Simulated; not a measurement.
# MgBr2 (P-3m1), clamped-ion strain scan

All numbers below come from DFT PBEsol, scalar-relativistic, plane waves, PAW. Cutoff 420 eV, Γ-centred 9×9×4 k-points, Gaussian smearing of 0.05 eV. No spin polarisation. Energies are free energies at this smearing, counted from the undisturbed cell; pressure is positive in compression.

The undisturbed cell (as given, not relaxed at this level; it stands at -0.9 GPa):

```xyz
3
Lattice="3.8100 0.0000 0.0000 -1.9050 3.2996 0.0000 0.0000 0.0000 6.2600" Properties=species:S:1:pos:R:3 pbc="T T T"
Mg    0.0000    0.0000    0.0000
Br    0.0000    2.1997    1.5650
Br    1.9050    1.0999    4.6950
```

The cell holds layers and no dispersion correction was added, so their binding is poorly described.

The cell is strained by ε times the Voigt pattern (0, 0, 0, 0, 0, 1) (xx, yy, zz, yz, xz, xy; engineering shear) with fractional coordinates fixed.

| ε | ΔE (meV/atom) |
| --- | --- |
| -0.1500 | 38.8 |
| -0.0750 | 9.5 |
| 0.0000 | 0.0 |
| 0.0375 | 2.4 |
| 0.1125 | 21.6 |
| 0.1312 | 29.5 |

Predict the pressure (GPa) at each point.

| ε | pressure (GPa) |
| --- | --- |
| -0.1500 | -0.2 |
| -0.0750 | -0.7 |
| 0.0000 | -0.9 |
| 0.0375 | -0.9 |
| 0.1125 | -0.5 |
| 0.1312 | -0.4 |

Run times: 6 of the runs behind this (PBEsol single point; inputs of 3 atoms) needed 2.7 to 11 s of wall time each (median 10 s), on one thread of Arm Neoverse V1 (where recorded). Launch command of the longest: `dft run input.yaml --threads 1 --pin off --max-ram 1228MiB --backend cpu --events-out ev --progress --plain --runs-dir out`. Some hosts were shared with other jobs. The program was a development build.
